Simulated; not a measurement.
## Property card for CaMn₂Ge₂

Computed with DFT PBEsol, scalar-relativistic, plane waves, PAW.

Settings: cutoff 420 eV, Γ-centred mesh 12×12×12 on the computed 5-atom cell, Gaussian smearing of 0.10 eV; collinear spin from starting moments 0 2.31 2.31 0 0 μB.

The structure is relaxed at this level of theory with its symmetry kept. Whether it is the stable form of this composition wasn't checked.

The structure is tetragonal, space group I4/mmm (No. 139). Conventional cell: a = 3.933 Å, b = 3.933 Å, c = 10.795 Å, α = 90.00°, β = 90.00°, γ = 90.00°. Around Ca (site symmetry 4/mmm) lie 8 Ge at 3.08 Å and 8 Mn at 3.34 Å. Mn (site symmetry -4m2) is surrounded by 4 Ge at 2.40 Å. Around Ge (site symmetry 4mm) lie 4 Mn at 2.40 Å and 1 Ge at 2.66 Å.

```
Volume per atom                                                   : 16.70 Å³
Formation energy from the elements' standard states (uncorrected) : -0.322 eV/atom
Kohn–Sham band gap                                                : none (metal)
Density of states at the Fermi level                              : 2.78 states/eV per cell
Löwdin character within 0.5 eV of the Fermi level                 : Mn 3d 71 %, Ge 4p 15 %, unprojected 10 %
Bader charges (e)                                                 : Ca (1 in the cell) 1.31, Mn (2 in the cell) 0.17, Ge (2 in the cell) -0.82
Total moment                                                      : 4.14 μB per cell
Site moments (μB; atoms counted from 1 over the whole cell)       : Ca (atom 1) -0.04, Mn (atom 2) 2.10, Mn (atom 3) 2.10, Ge (atom 4) -0.07, Ge (atom 5) -0.07
```

Only parallel moments were tried here.

Only this magnetic start was tried.

Cost: 1 run of about 4.1 core-minutes, on Arm Neoverse V2 (shared hosts).